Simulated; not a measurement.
**Replacing La by Cd in LaTe**

```
CELL_PARAMETERS angstrom
0.00000 3.25790 3.25790
3.25790 0.00000 3.25790
3.25790 3.25790 0.00000
ATOMIC_POSITIONS crystal
Te 0.50000 0.50000 0.50000
La 0.00000 0.00000 0.00000
```

Computed with plane-wave PAW DFT: r2SCAN, 500 eV cutoff, 9×9×9 Γ-centred mesh, fermi-dirac occupations of width 0.100 eV. Spin: none. Single points at fixed atoms.

Now every La is replaced by Cd on the same fractional sites, and the cell goes from 34.58 to 30.37 Å³ an atom (a = 4.412 Å, b = 4.412 Å, c = 4.412 Å, α = 60.00°, β = 60.00°, γ = 60.00°; 9×9×9 Γ-centred mesh, fermi-dirac occupations of width 0.100 eV).

How do gap, charges, pressure and binding respond?

The runs give:

```
                  quantity    LaTe    CdTe
            pressure (GPa)    -0.5    -3.4
formation energy (eV/atom)  -1.838  -0.376
```

Mean Bader charges in e: La +1.51 becomes Cd +0.70; Te -1.51 → -0.70. Cd is more electronegative than La (Pauling 1.69 against 1.10); its site ends 0.81 e more negative, though valence and size count here beside electronegativity; the Te atoms balance it. Neither shows a clear gap on its mesh. At these unrelaxed cells the formation energy of LaTe is the lower, by 1.46 eV an atom.

Origins: LaTe, a database entry at a slightly scaled volume; CdTe, a known structure type with other elements put in, at an estimated volume. An invented cell need not be a known compound.

Caveats: atoms and cells are not relaxed; pressure is positive in compression; a dash marks a value that doesn't apply or isn't given.

Timing: of two timed runs behind this (inputs of 2 atoms), the shorter took 19 s of wall time and the longer 20 s, on one thread (processor not recorded). The program was a development build.
